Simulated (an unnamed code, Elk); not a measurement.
## Core levels of YbSb

```
CELL_PARAMETERS angstrom
0.00000 2.96100 2.96100
2.96100 0.00000 2.96100
2.96100 2.96100 0.00000
ATOMIC_POSITIONS crystal
Yb 0.00000 0.00000 0.00000
Sb 0.50000 0.50000 0.50000
```

Atom numbers follow the list: Yb1, Sb2.

The cell comes from COD entry 9008773, which wasn't checked; take it as a given geometry.

Where the f shell is localised, expect the real compound to differ from this run without U.

Theory: DFT, PBE, all-electron APW+lo, Dirac cores, scalar-relativistic bands in Elk 11.2.3 with local patches.

Sampling and basis: a Γ-centred 10×10×10 k mesh, Fermi–Dirac smearing of 0.0272 eV, R·Kmax = 8 on the mean sphere radius, lmax = 10, no spin polarisation; the unnamed code's LAPW agrees with Elk's plain run of this crystal in finding no gap (where the two part, Elk's levels and gaps are left out).

Levels are Kohn–Sham eigenvalues in eV below the Fermi level. Cores are solved by the Dirac equation on point nuclei, without Breit or QED terms; the bands are scalar-relativistic. These are initial-state values: measured binding energies are usually larger (except deep s levels of the heaviest atoms), while splittings and shifts carry over better.

Yb1 (sphere radius 2.68 bohr, 68.24 e inside): 1s 61166.9, 2s 10355.1, 2p1/2 9875.6, 2p3/2 8828.5, 3s 2332.6, 3p1/2 2121.3, 3p3/2 1899.03, 3d3/2 1539.90, 3d5/2 1491.35, 4s 457.24, 4p1/2 371.75, 4p3/2 321.38, 4d3/2 180.89, 4d5/2 171.71
Sb2 (sphere radius 2.48 bohr, 48.90 e inside): 1s 30279.3, 2s 4601.2, 2p1/2 4304.1, 2p3/2 4052.3, 3s 897.38, 3p1/2 775.97, 3p3/2 729.50, 3d3/2 515.20, 3d5/2 505.54, 4s 142.84, 4p1/2 101.80, 4p3/2 93.21

Problem. What are the spin–orbit splittings of the core shells of Sb2?

Solution. 2p 251.8 eV, 3p 46.5 eV, 3d 9.7 eV, 4p 8.6 eV.

Shifts from these values (positive: deeper below the Fermi level) under changes of the run:

```json
{"change": "functional AM05", "Yb1 1s (eV)": "-50.39", "Yb1 4d5/2 (eV)": "-0.32", "Sb2 1s (eV)": "-32.59", "Sb2 4p3/2 (eV)": "-0.21"}
{"change": "functional revPBE", "Yb1 1s (eV)": "+1.64", "Yb1 4d5/2 (eV)": "+0.03", "Sb2 1s (eV)": "+1.18", "Sb2 4p3/2 (eV)": "+0.06"}
{"change": "volume scaled by 1.05", "Yb1 1s (eV)": "-0.02", "Yb1 4d5/2 (eV)": "-0.03", "Sb2 1s (eV)": "-0.02", "Sb2 4p3/2 (eV)": "-0.04"}
{"change": "volume scaled by 0.95", "Yb1 1s (eV)": "+0.02", "Yb1 4d5/2 (eV)": "+0.04", "Sb2 1s (eV)": "+0.02", "Sb2 4p3/2 (eV)": "+0.05"}
```

Wall times with 2 atoms in the input: unnamed code, 47 s, on one thread (processor not recorded). Time covers all that its run computed. The unnamed code was a development build.
